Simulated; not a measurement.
## YHg (Pm-3m): r²SCAN against PBEsol

```
Y Hg
1.0
     3.70515    0.00000    0.00000
     0.00000    3.70515    0.00000
     0.00000    0.00000    3.70515
Y Hg
1 1
Direct
  0.50000 0.50000 0.50000
  0.00000 0.00000 0.00000
```

This cell (25.43 Å³ an atom) was relaxed by PAW under r²SCAN, and each functional gets its own cell relaxed so. Quantity: elastic moduli (Hill averages, relaxed ions; θ_D from sound speeds over directions).

Runs: (1) r²SCAN, all-electron LAPW, scalar-relativistic; k mesh 14×14×14, strains of ±0.003, Fermi-Dirac smearing of 0.080 eV, basis error target 1 meV/atom. (2) PBEsol, all-electron LAPW, scalar-relativistic; k mesh 12×12×12, strains of ±0.005, Fermi-Dirac smearing of 0.080 eV, basis error target 1 meV/atom.

Under r²SCAN: B = 72.7 GPa, G = 31.4 GPa, C11 = 102 GPa, C44 = 40.3 GPa, ν = 0.311, θ_D = 205 K.

Which way does PBEsol move the volume, and by how much?

a = 3.666 Å, 24.62 Å³ an atom: 3.2 % smaller.

What does PBEsol give for these quantities?

| quantity | r²SCAN | PBEsol | change |
| --- | --- | --- | --- |
| B | 72.7 GPa | 74.1 GPa | +2 % |
| G | 31.4 GPa | 28.5 GPa | -9 % |
| C11 | 102 GPa | 98.1 GPa | -4 % |
| C44 | 40.3 GPa | 38.8 GPa | -4 % |
| ν | 0.311 | 0.329 | +6 % |
| θ_D | 205 K | 194 K | -5 % |

Limits of these numbers: responses of metals move with mesh and smearing; no spin-orbit coupling on heavy atoms.

Wall-clock times with 2 atoms in the input: PBEsol elastic-constant run, 6.6 min on one thread of Intel Xeon Platinum 8259CL (Skylake/Cascade Lake); r2SCAN elastic-constant run, 23 min on one thread of Arm Neoverse V1. The times give a sense of scale, and aren't a controlled comparison. The hosts were shared with other jobs. The program was a development build.
